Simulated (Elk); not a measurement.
# DyBi (Fm-3m): Fourier components of the computed spin density

```
Dy Bi
1.0
     0.00000    3.15471    3.15471
     3.15471    0.00000    3.15471
     3.15471    3.15471    0.00000
Dy Bi
1 1
Cartesian
  3.1547 3.1547 3.1547
  0.0000 0.0000 0.0000
```

The source of the geometry is a structure from the Materials Project; atoms and cell stay fixed.

Functional, mesh and filling: PBE, 8×8×8 k mesh, Fermi–Dirac smearing of 0.05 eV. Elk is version 11.2.3 with local patches, all-electron APW+lo. Site moments are integrated in spheres about the atoms. Seed fields start moments on Dy1↑.

Site moments (μB): Dy1 4.70, Bi2 0.01. Cell moment 4.79 μB.

F_M is the Fourier component of the spin density over the cell (no orbital part, no thermal factor), F_c that of the electron density; indices refer to the reciprocal vectors of the cell shown.

| h k l | equivalent reflections | sin θ/λ (1/Å) | size of F_M (μB/cell) | size of F_c (e/cell) |
| --- | --- | --- | --- | --- |
| 0 0 0 | 1 | 0.000 | 4.790 | 149.00 |
| 1 1 1 | 8 | 0.137 | 4.177 | 16.41 |
| 0 -1 -1 | 6 | 0.158 | 4.014 | 131.25 |
| 1 2 1 | 12 | 0.224 | 3.457 | 121.20 |
| 0 -1 -2 | 24 | 0.263 | 3.132 | 14.60 |
| -2 0 0 | 8 | 0.275 | 3.027 | 113.85 |
| 2 2 0 | 6 | 0.317 | 2.694 | 108.19 |
| -3 -1 -1 | 24 | 0.345 | ? | 14.03 |
| -1 1 2 | 24 | 0.354 | 2.364 | 103.20 |
| 2 3 3 | 24 | 0.388 | 2.101 | 98.97 |
| 3 1 3 | 24 | 0.412 | ? | 13.47 |
| 0 0 3 | 8 | 0.412 | 1.928 | 13.49 |
| 0 -2 2 | 12 | 0.448 | 1.654 | 92.11 |
| -4 -1 -2 | 48 | 0.469 | 1.543 | 12.93 |
| -1 3 0 | 24 | 0.475 | 1.501 | 89.20 |
| 3 3 0 | 6 | 0.475 | 1.569 | 89.18 |
| -4 -1 -3 | 24 | 0.501 | 1.389 | 86.58 |
| 4 1 0 | 24 | 0.520 | 1.261 | 12.48 |
| 4 2 0 | 24 | 0.526 | 1.244 | 84.21 |
| 4 0 0 | 8 | 0.549 | 1.120 | 82.03 |
| 0 3 4 | 24 | 0.566 | 1.089 | 12.10 |
| -3 2 0 | 24 | 0.566 | 0.992 | 12.02 |
| 3 5 2 | 24 | 0.571 | 0.977 | ? |
| -1 -5 -2 | 48 | 0.593 | 0.899 | 78.20 |
| 1 0 -4 | 24 | 0.609 | 0.847 | 11.72 |
| 4 -1 2 | 48 | 0.609 | 0.859 | 11.72 |

**Question.** Give the missing entry: row "3 5 2", column "size of F_c (e/cell)".

**Answer.** 80.08.

**Question.** Fill in "size of F_M (μB/cell)" for the row "3 1 3".

**Answer.** 1.954.

**Question.** Fill in "size of F_M (μB/cell)" for the row "-3 -1 -1".

**Answer.** 2.423.

**Question.** One atom carries nearly all of the moment. What form factor |F_M|/|F_M(000)| does (1 2 1) give?

**Answer.** 0.72 at sin θ/λ = 0.224 1/Å.

Elk makes no search for lower states. Without U a semilocal functional puts the f levels too near the Fermi level, which can change moments and the order of magnetic states; site and cell moments are spin moments. Spin–orbit coupling is left out although heavy atoms are present. With open f shells a run can end in a state that isn't the lowest. The state reached may lie above the lowest one, so it isn't offered as the ground state. None of this fixes the real material's magnetic order: only patterns that fit the cell were computed, at zero temperature, with a functional that can overstate moments.

Timing: the Elk run behind this (2 atoms in its input) needed 38 s on 2 threads of Intel Xeon Platinum 8488C (Sapphire Rapids). Launch command: `OMP_NUM_THREADS=2 elk`. The host was shared with other jobs.
